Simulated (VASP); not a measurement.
Wanted: the native input for a VASP 6.6.1 run.

```
Task                   : band structure
Functional             : RPBE
Potentials or basis    : VASP PAW PBE potentials, release 64 (As, Ga_d)
Cutoff                 : 520 eV
k mesh                 : 8 × 8 × 4
Occupations            : fermi-dirac, width 0.05 eV
Spin                   : no spin polarisation
Further INCAR settings : ALGO = Normal; EDIFF = 1e-06; NBANDS = 26
```

Crystal: GaAs.

```
As Ga
1.0
     3.99359    0.00000    0.00000
    -1.99680    3.45855    0.00000
     0.00000    0.00000    6.58611
As Ga
2 2
Direct
  0.66667 0.33333 0.87402
  0.33333 0.66667 0.37402
  0.66667 0.33333 0.49998
  0.33333 0.66667 0.99998
```

Measurements of this composition are mostly on another form, of space group No. 216.

The input as run:

POSCAR

```
GaAs
1.0
    3.9935904432      0.0000000000      0.0000000000
   -1.9967952216      3.4585507761      0.0000000000
    0.0000000000      0.0000000000      6.5861091900
As Ga
2 2
Direct
    0.6666666667      0.3333333333      0.8740159000
    0.3333333333      0.6666666667      0.3740159000
    0.6666666667      0.3333333333      0.4999841000
    0.3333333333      0.6666666667      0.9999841000
```

INCAR.step1

```
ALGO = Normal ; EDIFF = 1E-6
ENCUT = 520 ; GGA = RP
ISIF = 2 ; ISMEAR = -1
LASPH = T ; LCHARG = T
LREAL = F ; LWAVE = F
NBANDS = 26 ; NELM = 60
PREC = Accurate ; SIGMA = 0.05
```

KPOINTS.step1

```
k-points
0
Gamma
  8 8 4
```

INCAR.step2

```
ALGO = Normal ; EDIFF = 1E-6
ENCUT = 520 ; GGA = RP
ICHARG = 11 ; ISIF = 2
ISMEAR = 0 ; LASPH = T
LCHARG = F ; LREAL = F
LWAVE = F ; NBANDS = 26
NELM = 60 ; PREC = Accurate
SIGMA = 0.05
```

KPOINTS.step2

```
path GMKGALHA,LM,KH
15
line-mode
reciprocal
 0.0000000000  0.0000000000  0.0000000000  G
 0.5000000000  0.0000000000  0.0000000000  M

 0.5000000000  0.0000000000  0.0000000000  M
 0.3333333333  0.3333333333  0.0000000000  K

 0.3333333333  0.3333333333  0.0000000000  K
 0.0000000000  0.0000000000  0.0000000000  G

 0.0000000000  0.0000000000  0.0000000000  G
 0.0000000000  0.0000000000  0.5000000000  A

 0.0000000000  0.0000000000  0.5000000000  A
 0.5000000000  0.0000000000  0.5000000000  L

 0.5000000000  0.0000000000  0.5000000000  L
 0.3333333333  0.3333333333  0.5000000000  H

 0.3333333333  0.3333333333  0.5000000000  H
 0.0000000000  0.0000000000  0.5000000000  A

 0.5000000000  0.0000000000  0.5000000000  L
 0.5000000000  0.0000000000  0.0000000000  M

 0.3333333333  0.3333333333  0.0000000000  K
 0.3333333333  0.3333333333  0.5000000000  H
```

Potentials or basis: VASP PAW PBE potentials, release 64 (As, Ga_d).

Run with:

```sh
$ cat potpaw_PBE.64/As/POTCAR potpaw_PBE.64/Ga_d/POTCAR > POTCAR
$ cp INCAR.step1 INCAR
$ cp KPOINTS.step1 KPOINTS
$ mpirun -np 1 vasp_std > vasp.out
$ cp INCAR.step2 INCAR
$ cp KPOINTS.step2 KPOINTS
$ mpirun -np 1 vasp_std > vasp.out
```

Results of the run:

```yaml
Band_gap_on_the_k_mesh: 0.60 eV, direct
Band_gap_along_the_path: 0.59 eV, direct
```

Caveat: the log is that of the step along the path at fixed density, whose energy, stress, charges and moments have no meaning.

It took 3.8 min on 1 thread of Intel(R) Xeon(R) Platinum 8559C (Emerald Rapids) (shared host), peak memory 0.38 GiB.
